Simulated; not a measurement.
# K₂Si₃SnO₉: ¹¹⁹Sn Mössbauer parameters

Cell: a Materials Project structure (computed, not necessarily an observed phase), taken as it stands.

Space group P6_3/m (No. 176); a = 6.9685, c = 10.1707 Å, γ = 120.00°.

```csv
site,Wyckoff,site symmetry,x,y,z
K,4f,3..,0.6667,0.3333,0.5568
Si,6h,m..,0.7459,0.1287,0.2500
Sn,2b,-3..,0.0000,0.0000,0.5000
O13,12i,1,0.2367,0.9812,0.8864
O25,6h,m..,0.0861,0.5987,0.7500
```

One atom of each set is listed.

Computed with an electronic-structure code: DFT, r2SCAN, plane waves and PAW, scalar-relativistic, 500 eV cutoff, Γ-centred 4×4×3 k-points, Fermi–Dirac smearing 0.02 eV.

Isomer shifts (against SnO₂) follow from the electron density at the nucleus, δ = α(ρ − ρ₀), with α = 0.093 mm s⁻¹ a₀³ and ρ₀ = 183072.84 a₀⁻³ from a line fitted to 8 measured compounds at this level of theory (rms miss 0.14 mm/s). ΔE_Q = ½eQV_zz(1 + η²/3)^½ with Q = -0.132 b for the 23.9 keV state.

Question: Give the isomer shift and quadrupole splitting of each Sn site.

Answer: 

```csv
site,atoms,first shell,ρ − ρ₀ (a₀⁻³),δ (mm/s),ΔE_Q (mm/s),η
Sn,2,6 O at 2.07 Å,-2.3,-0.22,0.15,0.00
```

The shift of Sn is typical of Sn(IV) in an ionic setting.

At this cell the r2SCAN pressure is -5 GPa, so with r2SCAN the cell would shrink if it were relaxed. The entry's cell may itself be off. The largest force is 0.4 eV/Å, so the atoms aren't at the calculated equilibrium and relaxing them would move these values. Without spin–orbit coupling (the program notes it for Sn) the gradients can shift by some per cent, and by up to a factor of two, as the program warns. With these PAW files V_zz is typically within 2 to 3 % of all-electron values, but misses above 10 % occur on Sn.

Time and hardware: a run of the calculation behind this (30 atoms in its input) needed 57 s of wall time on one thread of AMD EPYC 7R13 (Zen 3). Launch command: `dft run input.yaml --threads 1 --pin off --max-ram 2560MiB --backend cpu --events-out ev --progress --plain --runs-dir out`. The host was shared with other jobs. The program was a development build.
